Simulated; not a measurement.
Level of theory: DFT PBE, scalar-relativistic, plane waves, PAW. Settings: cutoff 420 eV, Γ-centred meshes spaced at most about 0.3 Å⁻¹, and about 0.25 Å⁻¹ or finer for metals (2π included), Gaussian smearing. No spin polarisation.

Temperature and zero-point effects are left out.

Two forms of CuAu were relaxed alike.

A.

Space group R-3m:H (No. 166). a = 2.865 Å, b = 2.865 Å, c = 12.916 Å, α = 90.00°, β = 90.00°, γ = 120.00°
```
atom  site  symmetry       x       y       z
  Cu    3b       -3m  0.6667  0.3333  0.8333
  Au    3a       -3m  0.0000  0.0000  0.0000
```

B.

Space group P2_13 (No. 198). a = 4.977 Å, b = 4.977 Å, c = 4.977 Å, α = 90.00°, β = 90.00°, γ = 90.00°
```csv
atom,site,symmetry,x,y,z
Cu,4a,.3.,0.1538,0.1538,0.1538
Au,4a,.3.,0.8458,0.8458,0.8458
```

Question: Which would you expect to be lower, and how large is the difference?

Answer: B is lower, by 7 meV/atom. A has the CuPt (L1_1) type, space group R-3m (No. 166), 15.3 Å³/atom and no gap on its mesh; B has the FeSi (B20) type, space group P2_13 (No. 198), 15.4 Å³/atom and no gap. Counting all near atoms (those within 1.25 times the shortest distance at each site; a plus sign parts nearer from farther groups), A has Cu 12, Au 12 and B has Cu 7+6, Au 7+6. In A, Cu is surrounded by 6 Au at 2.71 Å and 6 Cu at 2.87 Å; Au is surrounded by 6 Cu at 2.71 Å and 6 Au at 2.87 Å. In B, around Cu lie 7 Au at 2.66–2.67 Å and 6 Cu at 3.07 Å; around Au lie 7 Cu at 2.66–2.67 Å and 6 Au at 3.08 Å. Origin: A, reached from a Materials Project cell; B, invented. The lowest form computed isn't among them: it has the CuAu (L1_0) type, space group P4/mmm (No. 123), 15.0 Å³/atom, is reached from a cell as deposited in COD and lies 63 meV/atom below the best shown.

The k mesh leaves some 4 meV/atom of noise in the energy of each metallic cell. Spin–orbit coupling, which can matter for Au, is left out. Cells relaxed within their symmetry can be saddle points. Some structure types and database cells were kept out of the candidates from the start, so a known form may be missing.
